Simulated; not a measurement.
NbIr₃, DFT, LDA, all-electron PAW with datasets made for the crystal, scalar-relativistic, run on 1 thread of Arm Neoverse V2 on a shared host.

The geometry is COD entry 1538111, unchecked; take it as a test cell. The listed cell was then made from it by scaling, straining or moving an atom.

Command: `dft run input.yaml --threads 1 --pin off --max-ram 4096MiB --backend cpu --events-out ev --progress --plain --runs-dir out`

```yaml
crystal:
  lattice:
    - [3.8511, 0.0, 0.0]
    - [0.0, 3.8511, 0.0]
    - [0.0, 0.0, 3.89]
  atoms:
    - { symbol: Nb, position: [0.0, 0.0, 0.0] }
    - { symbol: Ir, position: [0.0, 0.5, 0.5] }
    - { symbol: Ir, position: [0.5, 0.0, 0.5] }
    - { symbol: Ir, position: [0.5, 0.5, 0.0] }
kpoints:
  mp_grid: { grid: [9, 9, 9] }
scf:
  occupations: { method: fermi_dirac, width: 0.03 }
hamiltonian:
  xc: lda
  pseudopotentials: { kind: all_electron, datasets: crystal }
output:
  forces: true
  stress: true
  eigenvalues: true
  efg: { contact_densities: true }
```

**Question.** How large is the problem that the program sets up?

**Answer.** 75 irreducible k-points, 619 plane waves at Γ, 41 bands.

**Question.** About how long does it take, and how much memory does it use?

**Answer.** 47 s of wall time for 11 SCF iterations, with a peak of 1 GiB. Times on shared machines scatter by tens of per cent.

**Question.** And the same cell and mesh by PAW (frozen-core files), asked for forces, stress, eigenvalues, efg, write_density, write_potential, elf, on the same hardware?

**Answer.** 12 s, peak memory 0.47 GiB.
